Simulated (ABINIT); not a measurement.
The system is AlAs.

```
CELL_PARAMETERS angstrom
0.00000 2.83040 2.83040
2.83040 0.00000 2.83040
2.83040 2.83040 0.00000
ATOMIC_POSITIONS crystal
As 0.75000 0.75000 0.75000
Al 0.00000 0.00000 0.00000
```

Base run:

- Program: ABINIT 10.8.3 (patched build)
- Functional: PBEsol
- Potentials or basis: JTH PAW PBE v2.0
- Cutoff: 408 eV
- k mesh: 6 × 6 × 6
- Occupations: fermi-dirac, width 0.05 eV
- Spin: no spin polarisation

Its results: band gap on the k mesh 1.32 eV, indirect (least direct gap 1.95 eV); pressure 0.6 GPa.

Problem. After a change of settings the same cell gave: band gap on the k mesh 1.32 eV, indirect (least direct gap 1.95 eV); pressure -0.3 GPa. Which change was it?
A. functional from PBEsol to LDA; potentials or basis from JTH PAW PBE v2.0 to JTH PAW LDA v2.0 sp; valence electrons from 18 to 8
B. potentials or basis from JTH PAW PBE v2.0 to PseudoDojo NC SR PBEsol v0.4.1 standard; cutoff from 408 eV to 1034 eV
C. functional from PBEsol to LDA; potentials or basis from JTH PAW PBE v2.0 to JTH PAW LDA v2.0

Solution. B.

Caveats: the PAW data sets were made with another functional, which shifts forces and pressure a little (some runs).

Runs at the PBE level aren't shown here.

Wall time of the runs with 2 atoms in the input: LDA single point (3 runs), 3.3 to 17 s each; PBEsol single point (2 runs), 13 to 40 s each. They ran on one thread of various Arm Neoverse and Intel Xeon processors. Launch command: `abinit run.abi > log 2>&1`. This isn't a like-for-like benchmark. The hosts were shared with other jobs, which can slow a run.
